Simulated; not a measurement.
A relaxation computed with an electronic-structure code, from input to last step.

```yaml
crystal:
  lattice:
    - [-3.2385, 3.2385, 2.6205]
    - [3.2385, -3.2385, 2.6205]
    - [3.2385, 3.2385, -2.6205]
  atoms:
    - { symbol: Zr, position: [0.1629, 0.6629, 0.8258] }
    - { symbol: Zr, position: [0.6629, 0.8371, 0.5] }
    - { symbol: Zr, position: [0.8371, 0.3371, 0.1742] }
    - { symbol: Zr, position: [0.3371, 0.1629, 0.5] }
    - { symbol: Ni, position: [0.75, 0.75, 0.0] }
    - { symbol: Ni, position: [0.25, 0.25, 0.0] }
basis:
  ecutwfc: 420
kpoints:
  mp_grid: { grid: [10, 10, 10] }
hamiltonian:
  xc: pbesol
scf:
  occupations: { method: gaussian, width: 0.1 }
output:
  forces: true
  stress: true
  eigenvalues: true
  write_density: true
  write_potential: true
  elf: true
  volumetric_format: npy
relax:
  adjacent_minimum: "off"
  f_tol: 0.005
  max_steps: 80
  cell: { stress_tol: 0.05 }
```

```bash
dft run input.yaml --threads 1 --pin off --max-ram 2560MiB --backend cpu --events-out ev --progress --plain --runs-dir out
```

These are results of DFT PBEsol, scalar-relativistic, plane waves, PAW, not measurements.

Of 6 frames 6 are shown, positions in Å and forces in eV/Å; the SCF threshold varies from step to step. Steps run on the plane waves of an earlier cell, with a Pulay correction in the pressure. The basis is chosen afresh for the last frame, the zero of the energies, and at times for earlier ones too; energy and pressure can step there, also at an unchanged geometry. Where two frames share a geometry here, they differ by under 2 meV/atom and 0.3 GPa. The mark taken_back stands on steps that the optimiser undid.

```xyz
6
Lattice="-3.2385 3.2385 2.6205 3.2385 -3.2385 2.6205 3.2385 3.2385 -2.6205" Properties=species:S:1:pos:R:3:forces:R:3 pbc="T T T" step=1 free_energy_over_end_meV_per_atom=9.11 pressure_GPa=-4.32
Zr    4.2936    1.0551    0.0000    0.0709    0.0709    0.0000
Zr    2.1834    1.0551    2.6205   -0.0709    0.0709    0.0000
Zr   -1.0551    2.1834    2.6205   -0.0709   -0.0709    0.0000
Zr    1.0551    2.1834    0.0000    0.0709   -0.0709    0.0000
Ni    0.0000    0.0000    3.9308    0.0000    0.0000    0.0000
Ni    0.0000    0.0000    1.3102    0.0000    0.0000    0.0000
6
Lattice="-3.1485 3.1485 2.5485 3.1485 -3.1485 2.5485 3.1485 3.1485 -2.5485" Properties=species:S:1:pos:R:3:forces:R:3 pbc="T T T" step=2 free_energy_over_end_meV_per_atom=18.46 pressure_GPa=7.01 taken_back
Zr    4.1668    1.0182    0.0000    0.0570    0.0570    0.0000
Zr    2.1303    1.0182    2.5485   -0.0570    0.0570    0.0000
Zr   -1.0182    2.1303    2.5485   -0.0570   -0.0570    0.0000
Zr    1.0182    2.1303    0.0000    0.0570   -0.0570    0.0000
Ni    0.0000    0.0000    3.8228    0.0000    0.0000    0.0000
Ni    0.0000    0.0000    1.2743    0.0000    0.0000    0.0000
6
Lattice="-3.2099 3.2099 2.5852 3.2099 -3.2099 2.5852 3.2099 3.2099 -2.5852" Properties=species:S:1:pos:R:3:forces:R:3 pbc="T T T" step=3 free_energy_over_end_meV_per_atom=0.16 pressure_GPa=-0.43
Zr    4.2617    1.0518    0.0000   -0.0351   -0.0351    0.0000
Zr    2.1582    1.0518    2.5852    0.0351   -0.0351    0.0000
Zr   -1.0518    2.1582    2.5852    0.0351    0.0351    0.0000
Zr    1.0518    2.1582    0.0000   -0.0351    0.0351    0.0000
Ni    0.0000    0.0000    3.8779    0.0000    0.0000    0.0000
Ni    0.0000    0.0000    1.2926    0.0000    0.0000    0.0000
6
Lattice="-3.2114 3.2114 2.5726 3.2114 -3.2114 2.5726 3.2114 3.2114 -2.5726" Properties=species:S:1:pos:R:3:forces:R:3 pbc="T T T" step=4 free_energy_over_end_meV_per_atom=-0.10 pressure_GPa=-0.03
Zr    4.2582    1.0468    0.0000    0.0078    0.0078    0.0000
Zr    2.1646    1.0468    2.5726   -0.0078    0.0078    0.0000
Zr   -1.0468    2.1646    2.5726   -0.0078   -0.0078    0.0000
Zr    1.0468    2.1646    0.0000    0.0078   -0.0078    0.0000
Ni    0.0000    0.0000    3.8590    0.0000    0.0000    0.0000
Ni    0.0000    0.0000    1.2863    0.0000    0.0000    0.0000
6
Lattice="-3.2106 3.2106 2.5737 3.2106 -3.2106 2.5737 3.2106 3.2106 -2.5737" Properties=species:S:1:pos:R:3:forces:R:3 pbc="T T T" step=5 free_energy_over_end_meV_per_atom=-0.11 pressure_GPa=0.00
Zr    4.2580    1.0474    0.0000    0.0003    0.0003    0.0000
Zr    2.1633    1.0474    2.5737   -0.0003    0.0003    0.0000
Zr   -1.0474    2.1633    2.5737   -0.0003   -0.0003    0.0000
Zr    1.0474    2.1633    0.0000    0.0003   -0.0003    0.0000
Ni    0.0000    0.0000    3.8606    0.0000    0.0000    0.0000
Ni    0.0000    0.0000    1.2869    0.0000    0.0000    0.0000
6
Lattice="-3.2106 3.2106 2.5737 3.2106 -3.2106 2.5737 3.2106 3.2106 -2.5737" Properties=species:S:1:pos:R:3:forces:R:3 pbc="T T T" step=6 free_energy_over_end_meV_per_atom=0.00 pressure_GPa=0.00
Zr    4.2580    1.0474    0.0000    0.0002    0.0002    0.0000
Zr    2.1633    1.0474    2.5737   -0.0002    0.0002    0.0000
Zr   -1.0474    2.1633    2.5737   -0.0002   -0.0002    0.0000
Zr    1.0474    2.1633    0.0000    0.0002   -0.0002    0.0000
Ni    0.0000    0.0000    3.8606    0.0000    0.0000    0.0000
Ni    0.0000    0.0000    1.2869    0.0000    0.0000    0.0000
```

The run took 3.1 min on 1 thread of Arm Neoverse V2, on a shared host, peak memory 0.68 GiB.

Spin polarisation was left out, and a magnetic state may lie lower.